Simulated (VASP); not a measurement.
# Zn3N2 (Ia-3) in VASP: a series of runs

Runs on Zn3N2. Level: PBEsol. Tasks: relaxation of cell and atoms.

Everything below comes from runs of VASP 6.6.1. Logs are shortened: lines on timing, memory, paths and dates and some standing lists are left out, and cuts for length are marked.

## Step 1: The crystal as given

It takes space group Ia-3 (No. 206, cubic). Conventional cell: a = 9.731 Å, b = 9.731 Å, c = 9.731 Å, α = 90.00°, β = 90.00°, γ = 90.00°. Zn (site symmetry 1) is surrounded by 4 N at 1.99 to 2.27 Å. Around N (site symmetry 2) lie 6 Zn at 1.99 to 2.27 Å. N (site symmetry -3) has 6 Zn at 2.11 Å as nearest neighbours.

The cell comes from a database or a generator and needn't be the stable form of this composition.

## Step 2: Relaxation of cell and atoms, PBEsol

INCAR reads:

```
SYSTEM = Zn3N2
ALGO = Normal ; EDIFF = 1E-6
EDIFFG = -0.01 ; ENCUT = 600
GGA = PS ; IBRION = 2
ISIF = 3 ; ISMEAR = 0
KPAR = 8 ; LASPH = .TRUE.
LCHARG = .FALSE. ; LREAL = Auto
LWAVE = .FALSE. ; NELM = 80
NSW = 90 ; PREC = Accurate
SIGMA = 0.03
```

KPOINTS reads:

```
k-points
0
G
  4 4 4
  0 0 0
```

POSCAR reads:

```
Zn3N2
1.0
   -4.8657039417      4.8657039417      4.8657039417
    4.8657039417     -4.8657039417      4.8657039417
    4.8657039417      4.8657039417     -4.8657039417
Zn N
24 16
Direct
    0.2763928900      0.0240941700      0.0481893800
    0.7477012800      0.2236071100      0.2717964900
    0.0240952100      0.4759058300      0.7522987200
    0.4759047900      0.2282035100      0.4518106200
    0.4518106200      0.4759047900      0.2282035100
    0.0240941700      0.0481893800      0.2763928900
    0.2717964900      0.7477012800      0.2236071100
    0.4759058300      0.7522987200      0.0240952100
    0.7522987200      0.0240952100      0.4759058300
    0.2236071100      0.2717964900      0.7477012800
    0.0481893800      0.2763928900      0.0240941700
    0.2282035100      0.4518106200      0.4759047900
    0.5240941700      0.2477012800      0.9759047900
    0.7282035100      0.2522987200      0.7763928900
    0.9759058300      0.9518106200      0.7236071100
    0.5481893800      0.5240952100      0.7717964900
    0.5240952100      0.7717964900      0.5481893800
    0.9759047900      0.5240941700      0.2477012800
    0.2522987200      0.7763928900      0.7282035100
    0.7236071100      0.9759058300      0.9518106200
    0.2477012800      0.9759047900      0.5240941700
    0.7763928900      0.7282035100      0.2522987200
    0.9518106200      0.7236071100      0.9759058300
    0.7717964900      0.5481893800      0.5240952100
    0.7291215300      0.4791215300      0.2500000000
    0.7500000000      0.7708784700      0.0208784700
    0.0208784700      0.7500000000      0.7708784700
    0.2500000000      0.7291215300      0.4791215300
    0.4791215300      0.2500000000      0.7291215300
    0.7708784700      0.0208784700      0.7500000000
    0.2708784700      0.5208784700      0.7500000000
    0.2500000000      0.2291215300      0.9791215300
    0.9791215300      0.2500000000      0.2291215300
    0.7500000000      0.2708784700      0.5208784700
    0.5208784700      0.7500000000      0.2708784700
    0.2291215300      0.9791215300      0.2500000000
    0.5000000000      0.0000000000      0.0000000000
    0.0000000000      0.0000000000      0.5000000000
    0.0000000000      0.5000000000      0.0000000000
    0.5000000000      0.5000000000      0.5000000000
```

Potentials or basis: VASP PAW PBE potentials, release 64 (Zn, N).

The run is started by

```console
$ cat potpaw_PBE.64/Zn/POTCAR potpaw_PBE.64/N/POTCAR > POTCAR
$ mpirun -np 8 vasp_std > vasp.out
```

OUTCAR:

```text
SYSTEM = Zn3N2
   EDIFF = 1E-6
   EDIFFG = -0.01
   ENCUT = 600
   GGA = PS
   IBRION = 2
   ISIF = 3
   ISMEAR = 0
   LASPH = .TRUE.
   LREAL = Auto
   NELM = 80
   NSW = 90
   PREC = Accurate

 ion  position               nearest neighbor table
   1  0.276  0.024  0.048-  36 1.99  32 2.05  37 2.11  27 2.27  13 2.70  19 2.70  15 2.74  23 2.74
                             4 2.78
   2  0.748  0.224  0.272-  34 1.99  33 2.05  37 2.11  25 2.27  13 2.70  20 2.70  18 2.74  24 2.74
                             9 2.78
   3  0.024  0.476  0.752-  31 1.99  34 2.05  39 2.11  27 2.27  14 2.70  23 2.70  19 2.74  24 2.74
                            10 2.78
   4  0.476  0.228  0.452-  36 1.99  34 2.05  40 2.11  29 2.27  16 2.70  24 2.70  21 2.74  14 2.74
                             1 2.78
   5  0.452  0.476  0.228-  32 1.99  35 2.05  40 2.11  25 2.27  17 2.70  24 2.70  22 2.74  13 2.74
                            11 2.78
   6  0.024  0.048  0.276-  33 1.99  36 2.05  38 2.11  26 2.27  22 2.70  21 2.70  20 2.74  23 2.74
                            12 2.78
   7  0.272  0.748  0.224-  35 1.99  36 2.05  39 2.11  28 2.27  18 2.70  23 2.70  21 2.74  17 2.74
                             8 2.78
   8  0.476  0.752  0.024-  35 1.99  31 2.05  37 2.11  26 2.27  19 2.70  20 2.70  16 2.74  22 2.74
                             7 2.78
   9  0.752  0.024  0.476-  34 1.99  35 2.05  38 2.11  30 2.27  22 2.70  15 2.70  17 2.74  14 2.74
[... 33 lines left out ...]
  27  0.021  0.750  0.771-  24 1.99  15 1.99  23 2.05  19 2.05   1 2.27   3 2.27
  28  0.250  0.729  0.479-  19 1.99  21 1.99  17 2.05  18 2.05   7 2.27  12 2.27
  29  0.479  0.250  0.729-  13 1.99  14 1.99  21 2.05  16 2.05   4 2.27  10 2.27
  30  0.771  0.021  0.750-  17 1.99  20 1.99  15 2.05  14 2.05   9 2.27  11 2.27
[... 8 lines left out ...]
  39  0.000  0.500  0.000-   3 2.11   7 2.11  11 2.11  14 2.11  18 2.11  23 2.11
  40  0.500  0.500  0.500-   4 2.11   5 2.11  12 2.11  16 2.11  17 2.11  24 2.11

  LATTYP: Found a body centered cubic cell.
 ALAT       =     9.7314078834

  Lattice vectors:

 A1 = (  -4.8657039417,   4.8657039417,   4.8657039417)
 A2 = (   4.8657039417,  -4.8657039417,   4.8657039417)
 A3 = (   4.8657039417,   4.8657039417,  -4.8657039417)

Analysis of symmetry for initial positions (statically):
=====================================================================
 Subroutine PRICEL returns:
 Original cell was already a primitive cell.

 Routine SETGRP: Setting up the symmetry group for a
 body centered cubic supercell.

 Subroutine GETGRP returns: Found 24 space group operations
 (whereof  6 operations were pure point group operations)
 out of a pool of 48 trial point group operations.

The static configuration has the point symmetry S_6 .
 The point group associated with its full space group is T_h .

Analysis of symmetry for dynamics (positions and initial velocities):
=====================================================================
 Subroutine PRICEL returns:
 Original cell was already a primitive cell.

 Routine SETGRP: Setting up the symmetry group for a
 body centered cubic supercell.

 Subroutine GETGRP returns: Found 24 space group operations
 (whereof  6 operations were pure point group operations)
 out of a pool of 48 trial point group operations.

The dynamic configuration has the point symmetry S_6 .
 The point group associated with its full space group is T_h .

 Subroutine INISYM returns: Found 24 space group operations
 (whereof  6 operations are pure point group operations),
 and found     1 'primitive' translations

----------------------------------------------------------------------------------------

                                     Primitive cell

  volume of cell :     460.7836

  direct lattice vectors                    reciprocal lattice vectors
    -4.865703942  4.865703942  4.865703942     0.000000000  0.102760054  0.102760054
     4.865703942 -4.865703942  4.865703942     0.102760054  0.000000000  0.102760054
     4.865703942  4.865703942 -4.865703942     0.102760054  0.102760054  0.000000000

  length of vectors
     8.427646442  8.427646442  8.427646442     0.145324662  0.145324662  0.145324662

  position of ions in fractional coordinates (direct lattice)
     0.276392890  0.024094170  0.048189380
     0.747701280  0.223607110  0.271796490
     0.024095210  0.475905830  0.752298720
     0.475904790  0.228203510  0.451810620
     0.451810620  0.475904790  0.228203510
     0.024094170  0.048189380  0.276392890
[... 32 lines left out ...]
     0.000000000  0.500000000  0.000000000
     0.500000000  0.500000000  0.500000000

[... 73 lines left out ...]
  0.500000  0.000000  0.000000      6.000000
  0.250000  0.250000  0.000000     24.000000
  0.250000  0.250000  0.250000      2.000000
 -0.250000  0.250000  0.250000      6.000000
  0.500000  0.500000  0.250000     12.000000
  0.500000  0.500000  0.500000      1.000000
   k-points           NKPTS =      8   k-points in BZ     NKDIM =      8   number of bands    NBANDS=    220
   number of dos      NEDOS =    301   number of ions     NIONS =     40
   total plane-waves  NPLWV = 343000
   dimension x,y,z NGX =    70 NGY =   70 NGZ =   70
   dimension x,y,z NGXF=   140 NGYF=  140 NGZF=  140
   ions per type =              24  16
   NGX,Y,Z   is equivalent  to a cutoff of  13.81, 13.81, 13.81 a.u.
   NGXF,Y,Z  is equivalent  to a cutoff of  27.62, 27.62, 27.62 a.u.
 SYSTEM =  Zn3N2
   PREC   = accura    normal or accurate (medium, high low for compatibility)
   ISTART =      0    job   : 0-new  1-cont  2-samecut
   ICHARG =      2    charge: 1-file 2-atom 10-const
   ISPIN  =      1    spin polarized calculation?
   LNONCOLLINEAR =      F non collinear calculations
   LSORBIT =      F    spin-orbit coupling
   LASPH  =      T    aspherical Exc in radial PAW
   ENCUT  =  600.0 eV  44.10 Ry    6.64 a.u.  16.83 16.83 16.83*2*pi/ulx,y,z
   NELM   =     80;   NELMIN=  2; NELMDL= -5     # of ELM steps
   EDIFF  = 0.1E-05   stopping-criterion for ELM
   LREAL  =      T    real-space projection
   EDIFFG = -.1E-01   stopping-criterion for IOM
   NSW    =     90    number of steps for IOM
   IBRION =      2    ionic relax: 0-MD 1-quasi-New 2-CG
   NFREE  =      1    steps in history (QN), initial steepest desc. (CG)
   ISIF   =      3    stress and relaxation
   ISYM   =      2    0-nonsym 1-usesym 2-fastsym
   POTIM  = 0.5000    time-step for ionic-motion
   TEBEG  =    0.0;   TEEND  =   0.0 temperature during run
   PSTRESS=    0.0 pullay stress
   NELECT =     368.0000    total number of electrons
   NUPDOWN=      -1.0000    fix difference up-down
   EMIN   =  10.00;   EMAX   =-10.00  energy-range for DOS
   EFERMI =   0.00;   METHOD = LEGACY
   ISMEAR =     0;   SIGMA  =   0.03  broadening in eV -4-tet -1-fermi 0-gaus
   EFERMI_NEDOS =   21; number of points for ismear=-14 and -15
   IALGO  =     38    algorithm
   IMIX   =      4    mixing-type and parameters
     AMIX     =   0.40;   BMIX     =  1.00
     AMIX_MAG =   1.60;   BMIX_MAG =  1.00
  volume/ion in A,a.u.               =      11.52        77.74
  Fermi-wavevector in a.u.,A,eV,Ry     =   1.518886  2.870278 31.388828  2.307014
  Thomas-Fermi vector in A             =   2.627946
   LORBIT       =      0    0 simple, 1 ext, 2 COOP (PROOUT), +10 PAW based schemes
   GGA     = PS    functional components
   LHFCALC =     F    Hartree Fock is set to
   AEXX    =    0.0000 exact exchange contribution
   IVDW    =     0    specifies the selected vdW correction
   LEPSILON=     F    determine dielectric tensor
   LRPA    =     F    only Hartree local field effects (RPA)
 conjugate gradient relaxation of ions
 non-spin polarized calculation
 Gauss-broadening in eV      SIGMA  =   0.03
  energy-cutoff  :      600.00
  volume of cell :      460.78
 maximum number of plane-waves:     15444
 NGX is ok and might be reduce to    70
   NGX = 33   NGY = 33   NGZ = 33

--------------------------------------- Ionic step        1  -------------------------------------------

 number of electron     367.9999967 magnetization

 Free energy of the ion-electron system (eV)
  ---------------------------------------------------
  ext. energy  EPLUGINS =         0.00000000
  ---------------------------------------------------
  free energy    TOTEN  =      -173.91748037 eV

  energy without entropy =     -173.91666429  energy(sigma->0) =     -173.91707233

------------------------ aborting loop because EDIFF is reached ----------------------------------------

  FORCE on cell =-STRESS in cart. coord.  units (eV):
  Direction    XX          YY          ZZ          XY          YZ          ZX
  --------------------------------------------------------------------------------------
  -------------------------------------------------------------------------------------
  Total       -4.2990742     -4.2990742     -4.2990742      0.0000000      0.0000000      0.0000000
  in kB      -14.9481858    -14.9481858    -14.9481858      0.0000000      0.0000000      0.0000000
  external PRESSURE =     -14.9481858 kB  Pullay stress =       0.0000000 kB
[... 203 lines left out ...]
  FREE ENERGIE OF THE ION-ELECTRON SYSTEM (eV)
  ---------------------------------------------------
  free  energy   TOTEN  =      -173.9382588921 eV

  energy  without entropy=     -173.9374485312  energy(sigma->0) =     -173.93785371

[... ionic steps 4 to 12 ...]

--------------------------------------- Ionic step       13  -------------------------------------------

 number of electron     368.0000073 magnetization

------------------------ aborting loop because EDIFF is reached ----------------------------------------
[... 143 lines left out ...]
--------------------------------------- Ionic step       15  -------------------------------------------

 number of electron     368.0000076 magnetization

 Free energy of the ion-electron system (eV)
  ---------------------------------------------------
  ext. energy  EPLUGINS =         0.00000000
  ---------------------------------------------------
  free energy    TOTEN  =      -173.94423674 eV

  energy without entropy =     -173.94342489  energy(sigma->0) =     -173.94383082

 E-fermi :   3.0059     XC(G=0): -11.9484

 val. band max:        2.9957338485   @ k =   0.0000   0.0000   0.0000
 cond. band min:       3.9875438690   @ k =   0.2500   0.0000   0.0000
 fundamental gap:      0.9918100205
 Fermi energy:         3.0059372513

 k-point     1 :       0.0000    0.0000    0.0000
  band No.  band energies     occupation
      1     -12.4915      2.00000
      2     -11.3798      2.00000
      3     -11.3798      2.00000
      4     -11.3333      2.00000
      5     -11.3333      2.00000
      6     -11.3333      2.00000
[... 1581 lines left out ...]
    195       7.4654      0.00000
    196       7.4654      0.00000
 [bands above 196 left out]

------------------------ aborting loop because EDIFF is reached ----------------------------------------

  FORCE on cell =-STRESS in cart. coord.  units (eV):
  Direction    XX          YY          ZZ          XY          YZ          ZX
  --------------------------------------------------------------------------------------
  -------------------------------------------------------------------------------------
  Total        0.0890034      0.0890034      0.0890034      0.0000000      0.0000000      0.0000000
  in kB        0.3124615      0.3124615      0.3124615      0.0000000      0.0000000      0.0000000
  external PRESSURE =       0.3124615 kB  Pullay stress =       0.0000000 kB
[... 55 lines left out ...]
  FREE ENERGIE OF THE ION-ELECTRON SYSTEM (eV)
  ---------------------------------------------------
  free  energy   TOTEN  =      -173.9442367436 eV

  energy  without entropy=     -173.9434248905  energy(sigma->0) =     -173.94383082

 reached required accuracy - stopping structural energy minimisation
```

It took 31 min on 8 MPI ranks of Intel Xeon 6975P-C (Granite Rapids), shared host; peak memory 1.2 GiB.

Results:

```
Free energy                            : -173.9442 eV
Relaxed volume                         : 11.41 Å³/atom
Relaxed cell                           : a = 8.401 Å, b = 8.401 Å, c = 8.401 Å, α = 109.47°, β = 109.47°, γ = 109.47°
Space group after relaxing (to 0.05 Å) : Ia-3 (No. 206)
Energy gained by relaxing              : 0.7 meV/atom
Ionic steps                            : 15
Pressure after relaxing                : 0.0 GPa
Largest force after relaxing           : 0.008 eV/Å
Band gap on the k mesh                 : none (metal or under the smearing width)
```

Forces on the atoms (eV/Å):
```
Zn  -0.007 -0.003  0.002
Zn  -0.002 -0.007  0.003
Zn   0.007 -0.003 -0.002
Zn   0.007  0.003  0.002
Zn   0.002  0.007  0.003
Zn  -0.003  0.002 -0.007
Zn   0.003 -0.002 -0.007
Zn  -0.003 -0.002  0.007
Zn  -0.002  0.007 -0.003
Zn  -0.007  0.003 -0.002
Zn   0.002 -0.007 -0.003
Zn   0.003  0.002  0.007
Zn   0.003  0.002 -0.007
Zn  -0.003  0.002  0.007
Zn   0.003 -0.002  0.007
Zn  -0.002 -0.007 -0.003
Zn  -0.007 -0.003 -0.002
Zn  -0.007  0.003  0.002
Zn   0.002  0.007 -0.003
Zn   0.007  0.003 -0.002
Zn   0.002 -0.007  0.003
Zn   0.007 -0.003  0.002
Zn  -0.002  0.007  0.003
Zn  -0.003 -0.002 -0.007
N    0.000  0.000  0.006
N   -0.006  0.000  0.000
N    0.000 -0.006  0.000
N    0.006  0.000  0.000
N    0.000  0.006  0.000
N    0.000  0.000 -0.006
N    0.000  0.000 -0.006
N    0.006  0.000  0.000
N    0.000  0.006  0.000
N   -0.006  0.000  0.000
N    0.000 -0.006  0.000
N    0.000  0.000  0.006
N    0.000  0.000  0.000
N    0.000  0.000  0.000
N    0.000  0.000  0.000
N    0.000  0.000  0.000
```

Step by step:
```tsv
step	energy change (eV)	largest force (eV/Å)	pressure (GPa)	volume (Å³)
1	0.0000	0.0338	-1.49	460.78
2	-0.0132	0.0343	0.93	453.65
3	-0.0208	0.0336	0.00	456.38
4	-0.0208	0.0336	0.02	456.28
5	-0.0208	0.0336	0.05	456.19
6	-0.0219	0.0273	0.06	456.20
7	-0.0240	0.0274	0.05	456.22
8	-0.0242	0.0347	0.05	456.23
9	-0.0250	0.0274	0.01	456.35
10	-0.0258	0.0202	-0.02	456.53
11	-0.0256	0.0321	-0.12	456.90
12	-0.0260	0.0212	-0.10	456.68
13	-0.0264	0.0162	0.01	456.39
14	-0.0264	0.0139	0.09	456.20
15	-0.0268	0.0076	0.03	456.37
```

Final structure:
```yaml
crystal:
  lattice:
    - [-4.85013, 4.85013, 4.85013]
    - [4.85013, -4.85013, 4.85013]
    - [4.85013, 4.85013, -4.85013]
  atoms:
    - { symbol: Zn, position: [0.27732, 0.02623, 0.04887] }
    - { symbol: Zn, position: [0.74891, 0.22268, 0.27155] }
    - { symbol: Zn, position: [0.02264, 0.47377, 0.75109] }
    - { symbol: Zn, position: [0.47736, 0.22845, 0.45113] }
    - { symbol: Zn, position: [0.45113, 0.47736, 0.22845] }
    - { symbol: Zn, position: [0.02623, 0.04887, 0.27732] }
    - { symbol: Zn, position: [0.27155, 0.74891, 0.22268] }
    - { symbol: Zn, position: [0.47377, 0.75109, 0.02264] }
    - { symbol: Zn, position: [0.75109, 0.02264, 0.47377] }
    - { symbol: Zn, position: [0.22268, 0.27155, 0.74891] }
    - { symbol: Zn, position: [0.04887, 0.27732, 0.02623] }
    - { symbol: Zn, position: [0.22845, 0.45113, 0.47736] }
    - { symbol: Zn, position: [0.52623, 0.24891, 0.97736] }
    - { symbol: Zn, position: [0.72845, 0.25109, 0.77732] }
    - { symbol: Zn, position: [0.97377, 0.95113, 0.72268] }
    - { symbol: Zn, position: [0.54887, 0.52264, 0.77155] }
    - { symbol: Zn, position: [0.52264, 0.77155, 0.54887] }
    - { symbol: Zn, position: [0.97736, 0.52623, 0.24891] }
    - { symbol: Zn, position: [0.25109, 0.77732, 0.72845] }
    - { symbol: Zn, position: [0.72268, 0.97377, 0.95113] }
    - { symbol: Zn, position: [0.24891, 0.97736, 0.52623] }
    - { symbol: Zn, position: [0.77732, 0.72845, 0.25109] }
    - { symbol: Zn, position: [0.95113, 0.72268, 0.97377] }
    - { symbol: Zn, position: [0.77155, 0.54887, 0.52264] }
    - { symbol: N, position: [0.73000, 0.48000, 0.25000] }
    - { symbol: N, position: [0.75000, 0.77000, 0.02000] }
    - { symbol: N, position: [0.02000, 0.75000, 0.77000] }
    - { symbol: N, position: [0.25000, 0.73000, 0.48000] }
    - { symbol: N, position: [0.48000, 0.25000, 0.73000] }
    - { symbol: N, position: [0.77000, 0.02000, 0.75000] }
    - { symbol: N, position: [0.27000, 0.52000, 0.75000] }
    - { symbol: N, position: [0.25000, 0.23000, 0.98000] }
    - { symbol: N, position: [0.98000, 0.25000, 0.23000] }
    - { symbol: N, position: [0.75000, 0.27000, 0.52000] }
    - { symbol: N, position: [0.52000, 0.75000, 0.27000] }
    - { symbol: N, position: [0.23000, 0.98000, 0.25000] }
    - { symbol: N, position: [0.50000, 0.00000, 0.00000] }
    - { symbol: N, position: [0.00000, 0.00000, 0.50000] }
    - { symbol: N, position: [0.00000, 0.50000, 0.00000] }
    - { symbol: N, position: [0.50000, 0.50000, 0.50000] }
```

Caveat: the PAW data sets were made with another functional, which shifts forces and pressure a little.

(Continued in part 2 of 4.)
